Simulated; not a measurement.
# CaMg under changes of volume

One of the cells (32.757 Å³/atom); the others are scaled copies at fixed shape and fractional positions:

```xyz
2
Lattice="3.6681 0.0000 0.0000 -1.8341 3.1767 0.0000 0.0000 0.0000 5.6223" Properties=species:S:1:pos:R:3 pbc="T T T"
Ca    0.0000    0.0000    2.8111
Mg    1.8341    1.0589    0.0000
```

The cell comes from a database or a generator and needn't be the stable form of this composition.

* Program: an electronic-structure code
* Functional: PBE
* Potentials or basis: built-in PAW
* Cutoff: 420 eV (not typed: the program's choice for these potentials)
* k mesh: 8 × 8 × 5
* Occupations: fermi-dirac, width 0.05 eV
* Spin: no spin polarisation

```csv
volume (Å³/atom),energy over the lowest point (meV/atom),pressure (GPa)
30.791,?,?
31.447,4.61,1.1
32.102,1.29,0.6
32.757,0.00,0.1
33.412,0.56,-0.4
34.067,2.80,-0.7
34.722,6.59,-1.1
```

What does the run at 30.791 Å³/atom give?

Energy over the lowest point 10.16 meV/atom; pressure 1.6 GPa.

Worked out: A Birch-Murnaghan fit of order 3 (a polynomial in V^(-2/3)) to the other rows has its minimum at 32.88 Å³/atom with B0 = V·E''(V) = 22 GPa and B' = 3.6 at fixed shape and positions, which overstates the stiffness. It gives 10.16 meV/atom at 30.791 Å³/atom, against the run's 10.16, and -dE/dV = 1.6 GPa, against 1.6.

Energies are extrapolated to zero smearing.

Cost: 7 timed runs behind this (PBE single point; inputs of 2 atoms) took 1.4 to 1.8 s of wall time each (median 1.4 s), on 2 threads of Arm Neoverse V1. Launch command: `dft run input.yaml --threads 2 --pin off --max-ram 5120MiB --backend cpu --events-out ev --progress --plain --runs-dir out`. The hosts were shared, so the times are rough. The program was a development build.
